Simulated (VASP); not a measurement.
Write the native input for VASP 6.6.1 that does the following.

```yaml
Task: single point
Functional: PBEsol
Potentials_or_basis: VASP PAW PBE potentials, release 64 (Eu, S)
Cutoff: 520 eV
k_mesh: 8 × 8 × 8
Occupations: fermi-dirac, width 0.05 eV
Spin: collinear spin, ferromagnetic start
Starting_moments: "[7.0, 0.0] μB"
Ladder: free
Further_INCAR_settings: ALGO = Normal; EDIFF = 1e-07; NBANDS = 22
```

The structure of EuS lies in POSCAR:

```
EuS
1.0
    0.0000000000      2.9785000000      2.9785000000
    2.9785000000      0.0000000000      2.9785000000
    2.9785000000      2.9785000000      0.0000000000
Eu S
1 1
Direct
    0.0000000000      0.0000000000      0.0000000000
    0.5000000000      0.5000000000      0.5000000000
```

These files were run (other wordings do the same):

INCAR

```
SYSTEM = EuS
ALGO = Normal
EDIFF = 1E-7
ENCUT = 520
GGA = PS
ISIF = 2
ISMEAR = -1
ISPIN = 2
LASPH = .True.
LCHARG = .True.
LELF = .True.
LMAXMIX = 6
LORBIT = 11
LREAL = .False.
LVHAR = .True.
LWAVE = .False.
MAGMOM = 7 0
NBANDS = 22
NELM = 150
PREC = Accurate
SIGMA = 0.05
```

KPOINTS

```
k-points
0
Gamma
  8 8 8
  0 0 0
```

Potentials or basis: VASP PAW PBE potentials, release 64 (Eu, S).

Command:

```bash
$ cat potpaw_PBE.64/Eu/POTCAR potpaw_PBE.64/S/POTCAR > POTCAR
$ mpirun -np 1 vasp_std > vasp.out
```

It gave:

- Pressure: -5.8 GPa
- Band gap on the k mesh: none (metal or under the smearing width)
- Net moment: 6.97 μB per cell
- Site moments: Eu +6.59; S -0.07 μB
- Valence electrons inside the program's atomic spheres: Eu 14.70; S 3.71

Caveat: the PAW data sets were made with another functional, which shifts forces and pressure a little; spin-orbit coupling is left out, which moves the levels of the heavy elements; a cell with one magnetic atom can't hold antiferromagnetic order, which such compounds often take; without U or exact exchange the f levels are misplaced, which can close gaps and shift moments and volumes.

Run time: 50 s on 1 thread of Intel(R) Xeon(R) 6975P-C (Granite Rapids), on a shared host, peak memory 0.24 GiB.
